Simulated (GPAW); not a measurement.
## SrAlGe in GPAW: convergence with smearing width (eV)

Crystal: SrAlGe.

```
Sr Ge Al
1.0
     4.29652    0.00000    0.00000
    -2.14826    3.72090    0.00000
     0.00000    0.00000    4.77902
Sr Ge Al
1 1 1
Direct
  0.00000 0.00000 0.00000
  0.33333 0.66667 0.50000
  0.66667 0.33333 0.50000
```

The cell comes from a database or a generator and needn't be the stable form of this composition.

| Item | Value |
| --- | --- |
| Program | GPAW 26.7.0 |
| Task | convergence study |
| Functional | PBE |
| Potentials or basis | GPAW PAW data sets (gpaw-data 1.2.1) |
| Cutoff | 600 eV |
| Basis | pw |
| k mesh | 6 × 6 × 4 |
| Occupations | gaussian, width 0.5 eV |
| Spin | no spin polarisation |

These are the settings of the first run; the series varies smearing width (eV), with any setting tied to it.

Hardware: 1 thread of Arm Neoverse V2, on a shared host.

The values tried are 0.5, 0.3, 0.2, 0.15, 0.1, 0.05, 0.025, 0.01, loosest first. From which on does the pressure stay within 0.1 GPa of the tightest run that finished?

From 0.3 on.

| smearing width (eV) | energy less the tightest run, at zero smearing (meV/atom) | pressure (GPa) | SCF cycles | CPU time (s) | peak memory (GiB) |
| --- | --- | --- | --- | --- | --- |
| 0.5 | -3.23 | 1.29 | 10 | 12 | 0.17 |
| 0.3 | -1.51 | 1.15 | 10 | 12 | 0.17 |
| 0.2 | -0.67 | 1.10 | 10 | 12 | 0.17 |
| 0.15 | -0.47 | 1.09 | 10 | 12 | 0.17 |
| 0.1 | -0.48 | 1.08 | 10 | 12 | 0.17 |
| 0.05 | -0.28 | 1.08 | 10 | 13 | 0.17 |
| 0.025 | -0.11 | 1.07 | 10 | 13 | 0.17 |
| 0.01 | 0.00 | 1.07 | 10 | 13 | 0.17 |

Against the tightest run, the energy stays within 1 meV/atom from 0.2 on. Narrower smearing needs a denser k mesh, so at a fixed mesh the narrowest width isn't the most accurate. The tightest run that finished is the yardstick and may itself not be fully converged.
